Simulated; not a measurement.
# ZrGeTe: properties at the relaxed cell

One table from this session's results is given with a row withheld; the runs are named, their logs left out.

Computed with an electronic-structure code (DFT PBE, scalar-relativistic, plane waves, PAW, unless a step's input says otherwise).

1 further run of the same task is left out (set aside as unsound or not needed).

**The starting structure**

Symmetry: P4/nmm, No. 129, tetragonal system. The conventional cell has a = 3.804 Å, b = 3.804 Å, c = 9.475 Å, α = 90.00°, β = 90.00°, γ = 90.00°. Zr (site symmetry 4mm) has 4 Ge at 2.88 Å and 4 Te at 2.96 Å as nearest neighbours. Ge (site symmetry -4m2) is surrounded by 4 Ge at 2.69 Å and 4 Zr at 2.88 Å. Te (site symmetry 4mm) is surrounded by 4 Zr at 2.96 Å.

As a file:

```cif
data_structure
_symmetry_space_group_name_H-M 'P 1'
_symmetry_Int_Tables_number 1
_cell_length_a 3.8039
_cell_length_b 3.8039
_cell_length_c 9.4751
_cell_angle_alpha 90.000
_cell_angle_beta 90.000
_cell_angle_gamma 90.000
_cell_volume 137.10
loop_
_atom_site_label
_atom_site_type_symbol
_atom_site_fract_x
_atom_site_fract_y
_atom_site_fract_z
_atom_site_occupancy
Zr1 Zr 0.00000 0.50000 0.22856 1
Zr2 Zr 0.50000 0.00000 0.77144 1
Ge1 Ge 0.00000 0.00000 0.00000 1
Ge2 Ge 0.50000 0.50000 0.00000 1
Te1 Te 0.00000 0.50000 0.63980 1
Te2 Te 0.50000 0.00000 0.36020 1
```

It is the result of an earlier relaxation at this level (volume 22.85 Å³/atom; gap on the mesh: none (metal)).

The first run:

Contents of input.yaml:

```yaml
crystal:
  lattice:
    - [3.8039241925, 0.0, 0.0]
    - [0.0, 3.8039241925, 0.0]
    - [0.0, 0.0, 9.4750694767]
  atoms:
    - { symbol: Zr, position: [0.0, 0.5, 0.2285551093] }
    - { symbol: Zr, position: [0.5, 0.0, 0.7714448907] }
    - { symbol: Ge, position: [0.0, 0.0, 0.0] }
    - { symbol: Ge, position: [0.5, 0.5, 0.0] }
    - { symbol: Te, position: [0.0, 0.5, 0.6398044936] }
    - { symbol: Te, position: [0.5, 0.0, 0.3601955064] }
basis:
  ecutwfc: 420
kpoints:
  mp_grid: { grid: [10, 10, 4] }
hamiltonian:
  xc: pbesol
scf:
  occupations: { method: gaussian, width: 0.1 }
output:
  forces: true
  stress: true
  eigenvalues: true
relax:
  adjacent_minimum: "off"
  f_tol: 0.005
  max_steps: 50
  cell: { stress_tol: 0.05 }
```

Started as:

```console
dft run input.yaml --threads 4 --pin off --max-ram 10240MiB --backend cpu --events-out ev --progress --plain --runs-dir out
```

Among the steps run: Relaxing with PBEsol; Relaxing with LDA; Relaxing with PBE+D3(BJ).

One of the session's tables, all rows but one given; the rest of the session is left out.

| functional | a (Å) | b (Å) | c (Å) | volume (Å³/atom) |
| --- | --- | --- | --- | --- |
| PBE | 3.804 | 3.804 | 9.475 | 22.85 |
| PBEsol | ? | ? | ? | ? |
| LDA | 3.812 | 3.812 | 8.516 | 20.62 |
| PBE+D3(BJ) | 3.845 | 3.845 | 8.571 | 21.12 |

Q: Estimate the row for PBEsol from the others.

The run gave: a (Å): 3.838; b (Å): 3.838; c (Å): 8.580; volume (Å³/atom): 21.07. In the column «a (Å)» it lies between LDA (3.812) and PBE+D3(BJ) (3.845).

The volumes rise in the order LDA, PBEsol, PBE+D3(BJ), PBE, over 10.8 %. PBE+D3(BJ) comes nearest to the reported cell (-1.4 %), which holds thermal expansion that these runs lack. The runs treat Te without spin-orbit coupling.

Wall-clock times with 6 atoms in the input, where recorded: PBEsol cell relaxation, 54 s; PBE+D3(BJ) cell relaxation, 55 s; LDA cell relaxation, 60 s; PBE cell relaxation, 76 s. They ran on 4 threads of Intel Xeon Platinum 8488C (Sapphire Rapids). This isn't a like-for-like benchmark. The hosts were shared with other jobs. The program was a development build.
